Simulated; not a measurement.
Runs of the program on CrB2. Symmetry: P6/mmm, No. 191, hexagonal system. Conventional cell: a = 2.970 Å, b = 2.970 Å, c = 3.070 Å, α = 90.00°, β = 90.00°, γ = 120.00°. Around Cr (site symmetry 6/mmm) lie 12 B at 2.30 Å. B (site symmetry -6m2) has 3 B at 1.71 Å as nearest neighbours.

```tsv
task	level	cutoff (eV)	points for each segment of the path	gap on the mesh (eV)	pressure (GPa)	moment (μB)
single point	B3LYP	420	-	none	(b)	2.06
band structure	HSEsol	420	4	none	-3.6	2.16
single point	PBEsol0	420	-	none	-5.2	2.10
single point	PBE0	420	-	none	(c)	2.10
single point	r2SCANh	500	-	none	(a)	2.07
```

Alike in all rows: potentials or basis built-in PAW; spin collinear, ferromagnetic start; cell as given; k mesh 5 × 5 × 5; smearing fermi-dirac 0.05 eV; the mesh is coarse, so values aren't converged.

Question: Fill in the values left out.

Answer: (a) 0.0; (b) 5.1; (c) -0.7.

Caveats: all runs use coarse meshes; the magnetic or orbital state may not be the lowest; a cell with one magnetic atom can't hold antiferromagnetic order, which such compounds often take; the PAW data sets come from PBE, with cores solved anew for the run's functional, which leaves a small shift of forces and pressure; the thresholds are loose for stress.

A gap of «none» marks a metal or a gap under the smearing width.

Timing: 5 timed runs behind this (inputs of 3 atoms) took 21 s to 1.7 min of wall time each (median 30 s), on 2 threads of AMD EPYC 7R13 (Zen 3) or Intel Xeon Platinum 8488C (Sapphire Rapids), plus one NVIDIA H100 GPU for 4 of the runs. The hosts were shared with other jobs. The program was a development build.
